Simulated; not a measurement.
## Ionic part of the dielectric constant of InClO, mode by mode

Theory: DFT PBE, scalar-relativistic, plane waves, PAW. Settings: 420 eV plane-wave cutoff, Γ-centred 8×8×4 mesh, fixed occupations. No spin polarisation. Phonons by linear response, acoustic sum rule imposed.

The structure is orthorhombic, space group Pmmn (No. 59). Conventional cell: a = 3.576 Å, b = 4.151 Å, c = 9.135 Å, α = 90.00°, β = 90.00°, γ = 90.00°. In (site symmetry mm2) has 4 O at 2.17 to 2.26 Å as nearest neighbours. Around Cl (site symmetry mm2) lie 2 In at 2.55 Å. O (site symmetry mm2) is surrounded by 4 In at 2.17 to 2.26 Å.

The crystal is built of layers and no dispersion correction was added, so the binding between them is poorly described, and with it their spacing and whatever depends on it.

The primitive cell has V = 135.62 Å³ and ε∞,xx = 3.777. Each polar mode adds Δε = (4.92064×10⁷/V)·S/ν² along x, with S its oscillator strength in e²/amu, ν in cm⁻¹ and V in Å³.

Q: From these modes, find each Δε and ε0,xx.
```csv
ν (cm⁻¹),S_xx (e²/amu)
150.8,0.1333
271.6,0.8049
```

A:
```csv
ν (cm⁻¹),Δε
150.8,2.13
271.6,3.96
```

The sum is 6.086, so ε0,xx = 9.86; the run's tensor has 9.86.

Q: Where do the longitudinal modes lie for a wave vector along x?

A: At 166, 399 cm⁻¹. The Lyddane–Sachs–Teller product Π(ν_LO/ν_TO)² = 2.61 matches ε0/ε∞ = 2.61.

Whether InClO exists in this form wasn't checked.

The PBE phonon run behind this needed 3.9 min of wall time on 4 threads (processor not recorded). The program was a development build.
